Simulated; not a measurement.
Sn₂Pt under strain

These are results of DFT PBE, scalar-relativistic, plane waves, PAW, not measurements. (420 eV cutoff, 8×8×6 k-mesh, Gaussian smearing of 0.10 eV, no spin polarisation)

Starting point, cell and atoms relaxed:

```
CELL_PARAMETERS angstrom
3.27675 3.27675 0.00000
-3.27675 3.27675 0.00000
0.00000 0.00000 6.55349
ATOMIC_POSITIONS crystal
Sn 0.00000 0.50000 0.75000
Sn 0.50000 0.00000 0.75000
Sn 0.50000 0.00000 0.25000
Sn 0.00000 0.50000 0.25000
Pt 0.00000 0.00000 0.00000
Pt 0.50000 0.50000 0.50000
```

Deformation: shear that moves c along a by the strain times its height over the a-b plane, the cell held and the atoms relaxed, all within the symmetry that the strain leaves. Energies are extrapolated to zero smearing. On this cell's mesh the reference holds a stress of up to 0.32 GPa.

Spin–orbit coupling is left out, which can shift energies with elements as heavy as these.

| strain (%) | ΔE (meV/atom) | a (Å) | b (Å) | c (Å) |
| --- | --- | --- | --- | --- |
| +0.0 | 0.0 | 4.634 | 4.634 | 6.553 |
| +1.5 | 0.3 | 4.634 | 4.634 | 6.554 |
| +3.0 | 1.4 | 4.634 | 4.634 | 6.556 |
| +4.5 | 3.5 | 4.634 | 4.634 | 6.560 |
| +6.0 | 6.4 | 4.634 | 4.634 | 6.565 |

**Question.** Does one stiffness describe the whole range?

**Answer.** No: the innermost pair of points gives (1/V) d²E/dε² = 20 GPa and a cubic fit over all points 23 GPa, so terms beyond the third order count over this range.

Wall time of the runs with 6 atoms in the input, where recorded: PBE single point, 19 s; PBE relaxation (4 runs), 2.1 min each. They ran on one thread (processor not recorded). The times give a sense of scale, and aren't a controlled comparison. The program was a development build.
